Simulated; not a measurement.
A plane-wave DFT run (scalar-relativistic PAW potentials unless the input names others): input and command.

```yaml
crystal:
  lattice:
    - [0.0, 2.3036199801, 2.3036199801]
    - [2.3036199801, 0.0, 2.3036199801]
    - [2.3036199801, 2.3036199801, 0.0]
  atoms:
    - { symbol: nb, position: [0.0, 0.0, 0.0] }
    - { symbol: H, position: [0.75, 0.75, 0.75] }
    - { symbol: H, position: [0.25, 0.25, 0.25] }
basis:
  ecutwfc: 420
kpoints:
  mp_grid: { grid: [16, 16, 16] }
hamiltonian:
  xc: pbe
scf:
  occupations: { method: gaussian, width: 0.1 }
  max_iter: 100
output:
  forces: true
  eigenvalues: true
  stress: true
```

```bash
dft run input.yaml --threads 1 --pin off --max-ram 1331MiB --backend cpu --events-out ev --progress --plain --runs-dir out
```

Task: Will this input run?

Result: The program refuses it, because of an unknown element (crystal.atoms[0].symbol: "Nb" → "nb"). With the sound run's settings it is accepted.

Abridged log:
```
Error: YAML parse error: error: line 7 column 17: `nb` is not an element symbol (H … Og, case-exact)
 --> <input>:7:17
  |
5 |     - [2.3036199801, 2.3036199801, 0.0]
6 |   atoms:
7 |     - { symbol: nb, position: [0.0, 0.0, 0.0] }
  |                 ^ `nb` is not an element symbol (H … Og, case-exact)
8 |     - { symbol: H, position: [0.75, 0.75, 0.75] }
9 |     - { symbol: H, position: [0.25, 0.25, 0.25] }
  |
```